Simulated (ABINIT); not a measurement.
TaF3:

```
CELL_PARAMETERS angstrom
3.90120 0.00000 0.00000
0.00000 3.90120 0.00000
0.00000 0.00000 3.90120
ATOMIC_POSITIONS crystal
Ta 0.00000 0.00000 0.00000
F 0.00000 0.00000 0.50000
F 0.00000 0.50000 0.00000
F 0.50000 0.00000 0.00000
```

Base run:

- Program: ABINIT 10.8.3 (patched build)
- Functional: WC
- Potentials or basis: PseudoDojo NC SR PBEsol v0.4.1 standard
- Cutoff: 980 eV
- k mesh: 5 × 5 × 5
- Occupations: fermi-dirac, width 0.05 eV
- Spin: no spin polarisation

Its results: band gap on the k mesh none (metal or under the smearing width); pressure 18.5 GPa.

Problem. After a change of settings the same cell gave: band gap on the k mesh none (metal or under the smearing width); pressure 19.3 GPa. Which change was it?
A. functional from WC to PBEsol; potentials or basis from PseudoDojo NC SR PBEsol v0.4.1 standard to PseudoDojo NC SR PBEsol v0.4 stringent; cutoff from 980 eV to 1687 eV; valence electrons from 34 to 48
B. functional from WC to PBE; potentials or basis from PseudoDojo NC SR PBEsol v0.4.1 standard to PseudoDojo NC SR PBE v0.4 stringent; cutoff from 980 eV to 1687 eV; valence electrons from 34 to 48
C. functional from WC to PBE; potentials or basis from PseudoDojo NC SR PBEsol v0.4.1 standard to PseudoDojo NC SR PBE v0.4.1 standard; cutoff from 980 eV to 1143 eV

Solution. A.

Caveats: so large a pressure means that the cell lies far from this level's equilibrium, or that cutoff or potentials fall short; the potentials were made for another functional, which shifts forces and pressure (some runs).

Not every run made on this cell is shown here.

Wall times with 4 atoms in the input: WC single point, 31 s; PBE single point (2 runs), 63 s to 4.3 min each; PBEsol single point, 2.8 min. They ran on one thread of various Arm Neoverse and Intel Xeon processors. Launch command: `abinit run.abi > log 2>&1`. The times give a sense of scale, and aren't a controlled comparison. The hosts were shared with other jobs.
